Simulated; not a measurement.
Vacancy hop by nudged elastic band: GePd

The input file (plane waves):

```yaml
crystal:
  lattice:
    - [5.755868, 0.0, 0.0]
    - [0.0, 6.930536, 0.0]
    - [0.0, 0.0, 6.230713]
  atoms:
    - { symbol: Ge, position: [0.18609472, 0.1240484, 0.57588965] }
    - { symbol: Ge, position: [0.30710198, 0.37526336, 0.07902844] }
    - { symbol: Ge, position: [0.69167131, 0.12495473, 0.92733918] }
    - { symbol: Ge, position: [0.80853098, 0.37426305, 0.42698808] }
    - { symbol: Pd, position: [0.49194991, 0.37027732, 0.69035401] }
    - { symbol: Pd, position: [0.5017475, 0.12730823, 0.30744254] }
    - { symbol: Pd, position: [0.99201168, 0.37895904, 0.81124961] }
    - { symbol: Ge, position: [0.19765029, 0.62440505, 0.57367744] }
    - { symbol: Ge, position: [0.30898695, 0.87403236, 0.07108677] }
    - { symbol: Ge, position: [0.68696354, 0.61996696, 0.9260097] }
    - { symbol: Ge, position: [0.81051336, 0.87567817, 0.43033054] }
    - { symbol: Pd, position: [0.00408176, 0.62404151, 0.18724723] }
    - { symbol: Pd, position: [0.49128219, 0.87574509, 0.68089859] }
    - { symbol: Pd, position: [0.50555952, 0.62183094, 0.31330263] }
    - { symbol: Pd, position: [0.99223901, 0.87705943, 0.81272702] }
kpoints:
  mp_grid: { grid: [3, 2, 2] }
magnetization:
  spin_polarized: false
scf:
  occupations: { method: gaussian, width: 0.1 }
hamiltonian:
  pseudopotentials: { kind: paw }
  xc: pbe
basis:
  ecutwfc: 420
neb:
  images: 3
  relax_end_points: true
  climbing: true
  f_tol: 0.1
  max_iterations: 40
  order_check: false
  final_atoms:
    - { symbol: Ge, position: [0.18609472, 0.1240484, 0.57588965] }
    - { symbol: Ge, position: [0.30710198, 0.37526336, 0.07902844] }
    - { symbol: Ge, position: [0.69167131, 0.12495473, 0.92733918] }
    - { symbol: Ge, position: [0.80853098, 0.37426305, 0.42698808] }
    - { symbol: Pd, position: [0.49194991, 0.37027732, 0.69035401] }
    - { symbol: Pd, position: [0.00562775, 0.12521382, 0.19819366] }
    - { symbol: Pd, position: [0.99201168, 0.37895904, 0.81124961] }
    - { symbol: Ge, position: [0.19765029, 0.62440505, 0.57367744] }
    - { symbol: Ge, position: [0.30898695, 0.87403236, 0.07108677] }
    - { symbol: Ge, position: [0.68696354, 0.61996696, 0.9260097] }
    - { symbol: Ge, position: [0.81051336, 0.87567817, 0.43033054] }
    - { symbol: Pd, position: [0.00408176, 0.62404151, 0.18724723] }
    - { symbol: Pd, position: [0.49128219, 0.87574509, 0.68089859] }
    - { symbol: Pd, position: [0.50555952, 0.62183094, 0.31330263] }
    - { symbol: Pd, position: [0.99223901, 0.87705943, 0.81272702] }
```

Launch command:

```bash
dft run input.yaml --threads 4 --pin off --max-ram 8192MiB --backend cpu --events-out ev --progress --plain --runs-dir out
```

Origin of the cell: a database entry, scaled a little.

The cell is 1×2×1 cells of GePd with one Pd taken out; atom 6 (Pd) hops into the empty site, 2.94 Å away before the end points are relaxed. All atoms were shaken by about 0.02 Å first.

Output (shortened):

```
Warning: neb: disabling space-group detection — the band's intermediate images generally break the endpoint symmetry, so no spatial operation reduces the k-mesh or symmetrises the density, ex […]
Pseudopotentials: kind: paw
Pseudopotential: Ge, paw, valence charge 14, recommended cutoff 420 eV (normal), Ge.paw
Pseudopotential: Pd, paw, valence charge 18, recommended cutoff 420 eV (normal), Pd.paw
Functional definition: PBE
  exchange = pbe_x(kappa = kappa, mu = beta*pi^2/3)
  correlation = pbe_c(beta = beta)
parallel-image band execution: 2 concurrent image workers
NEB image 0
Crystal: 15 atoms, lattice volume = 248.551 Å³
Basis set: ecut = 420 eV, 4885 PW (Γ), exchange–correlation on 80×96×90 points (8 copies of the dense FFT grid, shifted against one another)
Bands: 143, of which v1, the nominal top of the filled ones, is band 119 counted from 1 (118 counted from 0)
[… 6 lines left out …]
Initial density: superposition of atomic densities (neutral atoms: chi_scale 0, normalization atom), corrected by the library's trained network
Functional: x = pbe(κ = 0.804, μ = 0.219515), c = pbe(β = 0.066725)
SCF iter   1: F=—  HF=-83174.555968 eV  Δρ=4.01e-3  dr2=3.64e-2  defer=7
SCF iter   2: F=—  HF=-83174.554921 eV  Δρ=1.54e-3  dr2=5.28e-3  defer=28
SCF iter   3: F=—  HF=-83174.553792 eV  Δρ=6.24e-4  dr2=1.54e-3  defer=28
[… 2 lines left out …]
SCF iter   6: F=—  HF=-83174.553526 eV  Δρ=2.07e-5  dr2=1.67e-6  defer=28
SCF iter   7: F=—  HF=-83174.553525 eV  Δρ=6.49e-6  dr2=1.64e-7  defer=28
SCF iter   8: F=-83174.553525 eV  HF=-83174.553525 eV  Δρ=2.36e-6  dr2=2.11e-8
NEB iter   1: max|band force component| = 1.393e1 eV/Å  barrier→ = 8.3691 eV  barrier← = 8.3690 eV  Δτ_max = 0.1989 Å  (55 SCF iters)
NEB iter   2: max|band force component| = 5.139e0 eV/Å  barrier→ = 4.3018 eV  barrier← = 4.3017 eV  Δτ_max = 0.1467 Å  (27 SCF iters)
NEB iter   3: max|band force component| = 2.404e0 eV/Å  barrier→ = 2.8970 eV  barrier← = 2.8969 eV  Δτ_max = 0.1668 Å  (25 SCF iters)
NEB iter   4: max|band force component| = 8.780e-1 eV/Å  barrier→ = 2.4997 eV  barrier← = 2.4996 eV  Δτ_max = 0.2000 Å  (26 SCF iters)
NEB iter   5: max|band force component| = 3.561e-1 eV/Å  barrier→ = 2.2401 eV  barrier← = 2.2400 eV  CI = image 2  Δτ_max = 0.1961 Å  (27 SCF iters)
NEB iter   6: max|band force component| = 4.284e-1 eV/Å  barrier→ = 2.0168 eV  barrier← = 2.0167 eV  CI = image 2  Δτ_max = 0.1006 Å  (27 SCF iters)
NEB iter   7: max|band force component| = 2.268e-1 eV/Å  barrier→ = 1.9573 eV  barrier← = 1.9572 eV  CI = image 2  Δτ_max = 0.1013 Å  (26 SCF iters)
NEB iter   8: max|band force component| = 2.012e-1 eV/Å  barrier→ = 1.9580 eV  barrier← = 1.9579 eV  CI = image 2  Δτ_max = 0.0425 Å  (22 SCF iters)
NEB iter   9: max|band force component| = 5.013e-2 eV/Å  barrier→ = 1.9404 eV  barrier← = 1.9403 eV  CI = image 2  Δτ_max = 0.0235 Å  (20 SCF iters)
NEB iter  10: max|band force component| = 1.095e-1 eV/Å  barrier→ = 1.9382 eV  barrier← = 1.9381 eV  CI = image 2  Δτ_max = 0.0181 Å  (6 SCF iters)
NEB iter  11: max|band force component| = 2.328e-2 eV/Å  barrier→ = 1.9374 eV  barrier← = 1.9373 eV  CI = image 2  Δτ_max = 0.0000 Å  (19 SCF iters)
--- NEB band (5 images, 11 band iterations, 280 SCF iterations, 76 more in tests of the images' electronic states and relaxations of end points) ---
  forward barrier  = 1.937431 eV
  backward barrier = 1.937331 eV
  lagrangian_above_aufbau_ev (what the smearing adds, to first order; not taken off the barriers): saddle image -0.021953 eV, end points -0.018211 and -0.018060 eV
  climbing image's point = of an order that was not read
  energies are F+E_penalty+E_count in eV, relative to image 0
  image     s (Å)  Δ vs image 0  max|band force component| (eV/Å)
      0    0.0000      0.000000                                 —
      1    1.1354      1.233418                          1.570e-2
  *   2    2.2707      1.937431                          2.328e-2
      3    3.3366      0.729134                          1.614e-2
      4    4.4025      0.000099                                 —
```

The converged band:

```tsv
image	path over all atoms (Å)	ΔF (eV)	Pd x	y	z (Å)
0	0.00	0.000	2.88	0.86	1.91
1	1.14	1.233	2.07	0.86	2.00
2	2.27	1.937	0.99	0.86	1.94
3	3.34	0.729	0.32	0.86	1.42
4	4.40	0.000	0.00	0.86	1.21
```

Relaxed start, forces in eV/Å:

```xyz
15
Lattice="5.756 0.000 0.000 0.000 6.931 0.000 0.000 0.000 6.231" Properties=species:S:1:pos:R:3:forces:R:3 pbc="T T T" image=0
Ge    0.919    0.863    3.467    0.000    0.002   -0.012
Ge    1.740    2.531    0.492    0.003   -0.004    0.005
Ge    4.166    0.863    5.936   -0.006    0.000    0.000
Ge    4.757    2.440    2.565    0.003   -0.003    0.004
Pd    2.839    2.462    4.300   -0.005   -0.005   -0.010
Pd    2.881    0.863    1.910   -0.006    0.000    0.002
Pd    5.678    2.686    5.073    0.007    0.003    0.007
Ge    1.125    4.328    3.598    0.002   -0.001   -0.003
Ge    1.739    6.126    0.492    0.004    0.002    0.004
Ge    3.819    4.328    5.741   -0.002    0.001    0.009
Ge    4.757    6.216    2.565    0.003    0.002    0.004
Pd    0.038    4.328    1.238    0.000    0.000   -0.006
Pd    2.839    6.194    4.300   -0.005    0.004   -0.010
Pd    2.936    4.328    1.933   -0.004    0.000   -0.001
Pd    5.678    5.970    5.073    0.005   -0.004    0.008
```

Highest image (2), forces in eV/Å:

```xyz
15
Lattice="5.756 0.000 0.000 0.000 6.931 0.000 0.000 0.000 6.231" Properties=species:S:1:pos:R:3:forces:R:3 pbc="T T T" image=2
Ge    0.905    0.862    4.346    0.001   -0.001    0.005
Ge    1.873    2.549    0.376    0.003    0.001    0.004
Ge    4.224    0.862    6.009   -0.005    0.000    0.005
Ge    4.739    2.390    2.446    0.009   -0.002   -0.009
Pd    2.892    2.354    4.114    0.002    0.011    0.001
Pd    0.987    0.864    1.944    0.001    0.001    0.015
Pd    5.622    2.931    4.999    0.001   -0.011    0.002
Ge    1.228    4.328    3.451   -0.004    0.000    0.004
Ge    1.873    6.107    0.377    0.002   -0.001    0.004
Ge    3.678    4.328    5.640   -0.001    0.000   -0.008
Ge    4.740    6.265    2.447    0.009    0.002   -0.009
Pd    0.114    4.327    1.176   -0.010   -0.001    0.005
Pd    2.893    6.301    4.114    0.002   -0.011    0.002
Pd    3.093    4.328    1.904   -0.009    0.000   -0.023
Pd    5.622    5.724    5.000    0.001    0.011    0.002
```

Relaxed end, forces in eV/Å:

```xyz
15
Lattice="5.756 0.000 0.000 0.000 6.931 0.000 0.000 0.000 6.231" Properties=species:S:1:pos:R:3:forces:R:3 pbc="T T T" image=4
Ge    1.288    0.862    3.419    0.000    0.000   -0.003
Ge    1.882    2.438    0.557   -0.004    0.007   -0.001
Ge    3.798    0.861    5.885    0.006    0.005    0.006
Ge    4.622    2.531    2.632    0.005   -0.008   -0.016
Pd    2.802    2.687    4.277   -0.006   -0.006    0.019
Pd    0.003    0.862    1.211    0.000    0.004    0.014
Pd    5.719    2.462    5.057   -0.003    0.001   -0.005
Ge    0.942    4.327    3.612   -0.001    0.000   -0.007
Ge    1.881    6.217    0.558   -0.001   -0.010    0.001
Ge    4.002    4.327    5.755    0.008   -0.002    0.001
Ge    4.620    6.124    2.632    0.008    0.007   -0.014
Pd    0.057    4.328    1.190    0.016    0.000    0.001
Pd    2.802    5.968    4.278   -0.005    0.006    0.008
Pd    2.919    4.327    1.883   -0.017    0.000    0.003
Pd    5.719    6.193    5.057   -0.005   -0.003   -0.007
```

Barrier of this path: 1.94 eV forwards, 1.94 eV backwards, after 11 band iterations.

Caveats: the k mesh is coarse if the cell is a metal; a small cell with a neutral vacancy and no spin, whose shape can make like sites unlike; the cell is held at a rescaled volume, and strain moves barriers; the hop was drawn among near neighbours and need not be the easiest path; few images and a loose tolerance, and neither the top nor the ends were tested for their order.

Time: 4.2 min on 4 threads of Intel(R) Xeon(R) Platinum 8488C (Sapphire Rapids), on a shared host, peak memory 1.6 GiB, from the program's own first density.
